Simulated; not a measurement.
**How much does the functional matter for the cell of CsHgF3?**

The starting cell is an entry of the Crystallography Open Database (1969):

```
Cs Hg F
1.0
     4.57000    0.00000    0.00000
     0.00000    4.57000    0.00000
     0.00000    0.00000    4.57000
Cs Hg F
1 1 3
Direct
  0.00000 0.00000 0.00000
  0.50000 0.50000 0.50000
  0.00000 0.50000 0.50000
  0.50000 0.00000 0.50000
  0.50000 0.50000 0.00000
```

Atoms and cell were relaxed at zero pressure with plane-wave PAW DFT (one set of PAW datasets, made under PBE, for all functionals; 420 eV; 6×6×6 Γ-centred mesh, fermi-dirac occupations of width 0.020 eV; no spin polarisation, no spin-orbit coupling, no dispersion correction), keeping the symmetry (Pm-3m, No. 221).

**Question.** Which functional gives the smallest cell, and how wide is the spread?

**Answer.** The relaxed conventional cells:

```tsv
functional	a (Å)	volume (Å³/atom)	formation energy (eV/atom)
LDA	4.489	18.09	-2.162
PBEsol	4.570	19.09	-1.991
PBE	4.666	20.32	-1.980
the entry	4.570	19.09	–
```

LDA gives the smallest volume and PBE the largest, 12.3 % more, the usual order, since LDA overbinds and PBE's gradient terms loosen the lattice. Against the entry's volume: LDA -5.2 %, PBEsol +0.0 %, PBE +6.5 %; PBEsol comes nearest. The formation energies span 0.18 eV an atom, lowest under LDA.

Caveats: each relaxation keeps the start's symmetry, so a distorted cell may lie lower; computed cells are at 0 K with fixed nuclei, while the entry holds thermal expansion, often some tenths of a per cent in volume and more in soft crystals; no spin-orbit coupling, which moves formation energies of heavy elements; formation energies are at zero smearing against the elements' usual phases under the same functional, gases as free molecules, uncorrected.

Time and hardware: 4 timed runs behind this (inputs of 5 atoms) took 2.6 to 15 s of wall time each, on 2 threads of Intel Xeon 6975P-C (Granite Rapids). Launch command: `dft run input.yaml --threads 2 --pin off --max-ram 5632MiB --backend cpu --events-out ev --progress --plain --runs-dir out`. The hosts were shared, and the program was a development build.
